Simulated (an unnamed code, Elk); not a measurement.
## Where the states of EuP lie

```cif
data_structure
_symmetry_space_group_name_H-M 'Fm-3m'
_symmetry_Int_Tables_number 225
_cell_length_a 5.9161
_cell_length_b 5.9161
_cell_length_c 5.9161
_cell_angle_alpha 90.000
_cell_angle_beta 90.000
_cell_angle_gamma 90.000
_cell_volume 207.07
loop_
_atom_site_label
_atom_site_type_symbol
_atom_site_symmetry_multiplicity
_atom_site_Wyckoff_symbol
_atom_site_fract_x
_atom_site_fract_y
_atom_site_fract_z
_atom_site_occupancy
Eu1 Eu 4 a 0.00000 0.00000 0.00000 1
P1 P 4 b 0.50000 0.00000 0.00000 1
```

The runs use the primitive cell with vectors (0.000, 2.958, 2.958), (2.958, 0.000, 2.958), (2.958, 2.958, 0.000) Å, to which the k mesh refers.

The cell is the one relaxed in the Materials Project (mp-20300), not relaxed further here; entries there can be hypothetical.

Where the f shell is localised, expect the real compound to differ from this run without U.

Runs of this kind can end on a higher state of the open shell or of the magnetic order, so this needn't be the ground state of the method.

No spin–orbit coupling, which matters for the heavy atoms here.

These are results of Elk 11.2.3 with local patches, DFT, PBE, all-electron APW+lo, Dirac cores, scalar-relativistic bands, not measurements.

Sampling and basis: a Γ-centred 10×10×10 k mesh, Fermi–Dirac smearing of 0.0544 eV, R·Kmax = 8 on the mean sphere radius, lmax = 10, spin-polarised from start moments Eu1 up, ending with a cell moment of 6.28 μB; Elk's stock basis has no local orbital for empty d or f shells, so empty levels can lie too high; the unnamed code's LAPW agrees with Elk's plain run of this crystal in finding no gap and within 0.2 μB a magnetic atom in the moment (where the two part, Elk's levels and gaps are left out).

States per eV and cell, averaged over 0.6 eV, from -9.6 to 6.4 eV, with energies (bin centres) from the Fermi level; empty bins are left out. The partial columns, the largest 5 alone, are parts inside the muffin-tin spheres by angular momentum, or the part between the spheres (interstitial), summed over atoms of an element and both spins.

```csv
E (eV),spin-up,spin-down,Eu f,interstitial,Eu d,P p,P s
-9.4,0.01,0.03,0.00,0.02,0.00,0.00,0.03
-8.8,0.25,0.47,0.00,0.24,0.01,0.00,0.44
-8.2,1.24,1.18,0.01,0.72,0.05,0.00,1.54
-7.6,0.23,0.05,0.00,0.08,0.00,0.00,0.18
-3.0,0.07,0.03,0.00,0.06,0.01,0.03,0.00
-2.4,0.55,0.44,0.01,0.54,0.06,0.30,0.01
-1.9,0.82,0.82,0.05,0.84,0.09,0.52,0.02
-1.3,1.57,0.90,0.30,1.05,0.21,0.80,0.01
-0.7,5.22,2.09,3.78,1.65,0.37,1.39,0.00
-0.1,8.09,0.82,7.39,0.73,0.17,0.55,0.00
0.5,0.86,0.09,0.40,0.24,0.07,0.21,0.00
1.0,0.14,0.01,0.04,0.05,0.02,0.04,0.00
1.6,0.13,0.10,0.01,0.12,0.07,0.02,0.00
2.2,0.27,0.25,0.03,0.26,0.16,0.04,0.00
2.8,0.45,0.52,0.12,0.45,0.29,0.06,0.00
3.3,0.63,0.91,0.37,0.61,0.41,0.08,0.01
3.9,0.72,6.27,5.56,0.75,0.52,0.06,0.01
4.5,1.06,5.25,4.79,0.63,0.69,0.08,0.02
5.1,1.58,1.35,0.61,0.83,1.17,0.13,0.04
5.7,1.48,1.46,0.24,0.94,1.35,0.15,0.06
6.2,1.35,1.71,0.12,1.02,1.40,0.19,0.08
```

(1) Which of the resolved shells contributes most within 0.3 eV of the Fermi level?

(2) Where is the centre of the filled Eu f states between -15 eV and the top of the filled states?

## Answers

(1) Eu f, with 78 % of all states there; P p follows with 8 %.

(2) -0.38 eV from the Fermi level.

Wall-clock times with 2 atoms in the input: unnamed code, 66 s on one thread (processor not recorded). The unnamed code was a development build.
